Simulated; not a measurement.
# ZnAg under changes of volume

One of the cells (15.717 Å³/atom); the others are scaled copies at fixed shape and fractional positions:

```xyz
2
Lattice="3.1560 0.0000 0.0000 0.0000 3.1560 0.0000 0.0000 0.0000 3.1560" Properties=species:S:1:pos:R:3 pbc="T T T"
Ag    0.0000    0.0000    0.0000
Zn    1.5780    1.5780    1.5780
```

```yaml
Program: an electronic-structure code
Functional: PBEsol
Potentials_or_basis: built-in PAW
Cutoff: "420 eV (not typed: the program's choice for these potentials)"
k_mesh: 8 × 8 × 8
Occupations: fermi-dirac, width 0.05 eV
Spin: no spin polarisation
```

```csv
volume (Å³/atom),energy over the lowest point (meV/atom),pressure (GPa)
14.774,?,?
15.089,0.00,0.7
15.403,0.76,-1.6
15.717,5.80,-3.6
16.032,14.60,-5.4
16.346,26.65,-6.9
16.660,41.59,-8.3
```

What does the run at 14.774 Å³/atom give?

Energy over the lowest point 4.09 meV/atom; pressure 3.4 GPa.

Worked out: A Birch-Murnaghan fit of order 3 (a polynomial in V^(-2/3)) to the other rows has its minimum at 15.19 Å³/atom with B0 = V·E''(V) = 115 GPa and B' = 5.3. It gives 4.10 meV/atom at 14.774 Å³/atom, against the run's 4.09, and -dE/dV = 3.4 GPa, against 3.4.

Energies are extrapolated to zero smearing.

Caveats: the PAW data sets come from PBE, with cores solved anew for the run's functional, which leaves a small shift of forces and pressure.

Cost: 7 timed runs behind this (PBEsol single point; inputs of 2 atoms) took 0.94 to 1.2 s of wall time each (median 0.97 s), on 2 threads of Arm Neoverse V1. Launch command: `dft run input.yaml --threads 2 --pin off --max-ram 5632MiB --backend cpu --events-out ev --progress --plain --runs-dir out`. The hosts were shared, so the times are rough. The program was a development build.
